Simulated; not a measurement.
Crystal: Ti2Te2P.

```xyz
5
Lattice="1.8252 1.0538 9.9445 -1.8252 1.0538 9.9445 0.0000 -2.1075 9.9445" Properties=species:S:1:pos:R:3 pbc="T T T"
Te    0.0000    0.0000   23.0238
Te    0.0000    0.0000    6.8095
Ti    0.0000    0.0000   11.2722
Ti    0.0000    0.0000   18.5612
P     0.0000    0.0000    0.0000
```

The cell is a database's computed one.

Program: an electronic-structure code. Alike in all runs: potentials or basis built-in PAW; no spin polarisation; cell as given; k mesh 6 × 6 × 6; cutoff (eV) 420; smearing fermi-dirac 0.05 eV.

**Question.** Order these runs on this cell by their pressure, lowest first.
A. level PBEsol+U; U Ti d U = 6 eV; hubbard projectors ortho-atomic (the default); double counting fll (the default)
B. level PBEsol; points for each segment of the path 14
C. level PBE
D. level PBEsol+U; U Ti d U = 8 eV; hubbard projectors ortho-atomic (the default); double counting fll (the default)

**Answer.** B (-3.1 GPa), C (0.4 GPa), A (1.9 GPa), D (10.6 GPa).

Caveats: the PAW data sets come from PBE, with cores solved anew for the run's functional, which leaves a small shift of forces and pressure (some runs); U without spin polarisation on a metal has little footing (some runs); the U is typed as a test and isn't derived for this compound (some runs).

Wall time of the runs with 5 atoms in the input: PBE single point, 6.8 s; PBEsol+U single point (2 runs), 9.4 to 14 s each; PBEsol band structure, 16 s. They ran on 2 threads of Arm Neoverse V1. Each time covers all that its run computed. The hosts were shared, so the times are rough. The program was a development build.
